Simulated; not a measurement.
# Donors, acceptors and traps in AlN (P6_3mc)

Plane-wave DFT, PBE, scalar-relativistic PAW potentials, cutoff 420 eV, no spin-orbit coupling; collinear spin where a cell may carry moments. Host AlN (P6_3mc), Kohn–Sham gap 4.03 eV. Supercells of the given numbers of host atoms, atoms relaxed at the host's cell, one site and start each; cells this small leave errors of tenths of an eV. Charged cells carry image-charge and alignment terms; levels count from the valence band top.

| defect | host atoms | levels between neighbouring charges (eV) |
| --- | --- | --- |
| Al interstitial, started among 3 N, 3 Al | 48 | (+3/+2) 2.85, (+2/+1) 2.63, (+1/0) over the conduction bottom |
| B on an Al site (b) | 48 | (+1/0) under the valence top, (0/-1) over the conduction bottom |
| In on an Al site (b) | 48 | (+1/0) under the valence top, (0/-1) over the conduction bottom |
| Al vacancy (site b) | 48 | (0/-1) 1.06, (-1/-2) 1.67, (-2/-3) 2.28 |

Which charge does each defect take with the Fermi level 0.1 eV inside either band edge, and what does it do to the carriers?

A charge q is lowest where E(q) + qE_F is least, so a level marks the Fermi energy at which two charges cost the same; where a level to a lower charge lies under the one before it, the charge between is skipped.
- Al interstitial, started among 3 N, 3 Al: +3 near the valence top, +1 near the conduction bottom; multiple donor, with at least one deep level in the gap and its highest level within 0.2 eV of the conduction band or above it (the potential alignment is flagged as doubtful, which leaves tenths of an eV).
- B on an Al site (b): 0 near the valence top, 0 near the conduction bottom; neutral across this gap.
- In on an Al site (b): 0 near the valence top, 0 near the conduction bottom; neutral across this gap.
- Al vacancy (site b): 0 near the valence top, -3 near the conduction bottom; deep acceptor (partly filled band).

Where marked, a charge state leaves a partly filled band, of the host or of a defect level that is degenerate or spread by the small cell, so the level is doubtful. Only the charges computed compete, so others of either sign may be missing and a defect may be amphoteric. Interstitials started at symmetric sites, while split, bond-centred or paired forms often lie far lower and have other levels. A level outside the gap means that the carrier costs less in a host band than on the defect. Shallow levels can't be resolved in cells this small, and a functional that widens the gap moves the band edges away from deep levels, so a level near an edge here may be deep in the real crystal.

Cost: about 64 core-minutes for the runs cited, on Arm Neoverse V2 (shared hosts).